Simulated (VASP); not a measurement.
Wanted: the native input for a VASP 6.6.1 run.

```
Task                   : band structure
Functional             : PBE
Potentials or basis    : VASP PAW PBE potentials, release 64 (Ta_pv, P)
Cutoff                 : 520 eV
k mesh                 : 16 × 16 × 16
Occupations            : methfessel-paxton, width 0.1 eV
Spin                   : spin-orbit coupling, no magnetisation
Further INCAR settings : ALGO = Fast; EDIFF = 1e-06
```

The structure of TaP lies in POSCAR:

```
TaP                                     
1.0
   -1.6558481591      1.6558481591      5.6390150076
    1.6558481591     -1.6558481591      5.6390150076
    1.6558481591      1.6558481591     -5.6390150076
  Ta              P             
     2     2
Direct
     0.7493394396756050    0.2493394396756051    0.5000000000000000
     0.9993394396756050    0.9993394396756050    0.0000000000000000
     0.1666625503243930    0.6666625503243930    0.5000000000000000
     0.4166625503243930    0.4166625503243930    0.0000000000000000
```

The cell is a database's computed one.

These files were run (other wordings do the same):

INCAR

```
SYSTEM = TaP
PREC = Accurate
ENCUT = 520
EDIFF = 1E-6
ISMEAR = 1
SIGMA = 0.1
LREAL = .False.
LASPH = .True.
NELM = 80
ALGO = Fast
ISIF = 2
LWAVE = .False.
LCHARG = .False.
MAGMOM = 0 0 0 0 0 0 0 0 0 0 0 0
LORBIT = 11
LSORBIT = .True.
GGA_COMPAT = .False.
LMAXMIX = 4
GGA = PE
KPAR = 4
```

KPOINTS

```
regular mesh
0
Gamma
  16 16 16
  0 0 0
```

KPOINTS_OPT

```
explicit points
188
Reciprocal
 0.0000000000  0.0000000000  0.0000000000 1
-0.0555555556  0.0555555556  0.0000000000 1
-0.1111111111  0.1111111111  0.0000000000 1
-0.1666666667  0.1666666667  0.0000000000 1
-0.2222222222  0.2222222222  0.0000000000 1
-0.2777777778  0.2777777778  0.0000000000 1
[... 180 lines left out ...]
-0.4682447100  0.5317552900 -0.0317552900 1
-0.5317552900  0.4682447100  0.0317552900 1
```

Potentials or basis: VASP PAW PBE potentials, release 64 (Ta_pv, P).

Launch:

```bash
$ cat potpaw_PBE.64/Ta_pv/POTCAR potpaw_PBE.64/P/POTCAR > POTCAR
$ mpirun -np 4 vasp_ncl > vasp.out
```

Results of the run:

| Property | Result |
| --- | --- |
| Pressure | 6.0 GPa |
| Valence electrons inside the program's atomic spheres | Ta 8.94; P 2.59 |

Wall time 93 min on 4 MPI ranks on Intel(R) Xeon(R) Platinum 8259CL CPU @ 2.50GHz (Skylake/Cascade Lake), on a shared host, peak memory 3.6 GiB a rank.
